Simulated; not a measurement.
One structure, 3 elements: TiO2, TiSe2, TiTe2

Plane-wave DFT with scalar-relativistic PAW potentials, cutoff 420 eV, Γ-centred meshes chosen by cell and gap, Gaussian smearing with energies taken to zero width. Every cell was relaxed (cell and atoms) in a run of its own, within the symmetry of its start. Functional: PBE.

All members share space group Fm-3m and the same sites; only the element on one set of sites changes (O, Se, Te). Members needn't be the stable form of their composition. Energies over the elements, where given, are against the elements' standard states in the same functional (H₂, N₂, O₂ and halogens uncorrected, Hg as a solid). The first member:

Space group Fm-3m (No. 225). a = 4.830 Å, b = 4.830 Å, c = 4.830 Å, α = 90.00°, β = 90.00°, γ = 90.00°
```tsv
atom	site	symmetry	x	y	z
Ti	4a	m-3m	0.0000	0.0000	0.0000
O	8c	-43m	0.2500	0.7500	0.7500
```

Problem. How do size, gap and binding change down the group?

Solution.
| compound | V (Å³/atom) | a (Å) | gap on mesh (eV) | energy over elements (eV/atom) | largest moment (μB) |
| --- | --- | --- | --- | --- | --- |
| TiO2 | 9.39 | 4.830 | 1.12 | -2.743 | no spin |
| TiSe2 | 21.26 | 6.342 | 0.00 | -0.705 | 0.34 |
| TiTe2 | 27.20 | 6.885 | 0.00 | -0.308 | no spin |

Over the series the volume grows at each step down the group; a gap opens only for O (gaps under about 0.1 eV aren't resolved; a zero can be real, or an error of the semilocal functional, which closes small gaps); binding against the elements weakens. Less electronegative, larger anions gain less from charge transfer and lattice energy, in line with the weaker binding.

Spin-orbit coupling is left out, which matters for the bands of heavy elements. Magnetic cells started from one order each; another order can shift an energy by tens of meV per atom.

Run times: 7 timed runs behind this (inputs of 2 to 3 atoms) took 1.7 to 83 s of wall time each (median 10 s), on 1 to 4 threads of various Arm Neoverse and Intel Xeon processors (where recorded). Launch command of the longest: `dft run input.yaml --threads 1 --pin off --max-ram 2560MiB --backend cpu --events-out ev --progress --plain --runs-dir out`. Some hosts were shared, so the times are rough. The program was a development build.
